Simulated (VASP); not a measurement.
Here is a VASP 6.6.1 calculation.

INCAR

```
SYSTEM = Ta2O5
PREC = Accurate ; ENCUT = 520
EDIFF = 1E-7 ; ISMEAR = -1
SIGMA = 0.05 ; LREAL = .FALSE.
LASPH = .TRUE. ; NELM = 60
ALGO = Normal ; ISIF = 2
LWAVE = .FALSE. ; LCHARG = .TRUE.
GGA = PE ; LELF = .TRUE.
LVHAR = .TRUE. ; NBANDS = 35
```

File KPOINTS:

```
regular mesh
0
G
  7 7 5
  0 0 0
```

The input POSCAR:

```
Ta2O5
1.0
    3.6770000000      0.0000000000      0.0000000000
    0.0000000000      3.8970000000      0.0000000000
    0.0000000000      0.0000000000      6.2170000000
Ta O
2 5
Direct
    0.0000000000      0.0000000000      0.0000000000
    0.5000000000      0.0000000000      0.5000000000
    0.0000000000      0.5000000000      0.0000000000
    0.5000000000      0.0000000000      0.0000000000
    0.5000000000      0.5000000000      0.5000000000
    0.0000000000      0.0000000000      0.6810000000
    0.0000000000      0.0000000000      0.3190000000
```

Potentials or basis: VASP PAW PBE potentials, release 64 (Ta_pv, O).

Command:

```bash
$ cat potpaw_PBE.64/Ta_pv/POTCAR potpaw_PBE.64/O/POTCAR > POTCAR
$ mpirun -np 1 vasp_std > vasp.out
```

(1) What does it give for the pressure?

(2) Estimate the largest force.

(3) Estimate the band gap on the k mesh.

## Answers

(1) 9.4 GPa.

(2) 0.878 eV/Å.

(3) 0.32 eV, indirect (least direct gap 0.49 eV).

Caveat: spin-orbit coupling is left out, which moves the levels of the heavy elements; an odd mesh through Γ misses points on the zone boundary, where band edges often lie.

The PBE single point behind this (7 atoms in its input) took 2 min (wall time) on one MPI rank of Intel Xeon Platinum 8488C (Sapphire Rapids). The host was shared with other jobs.
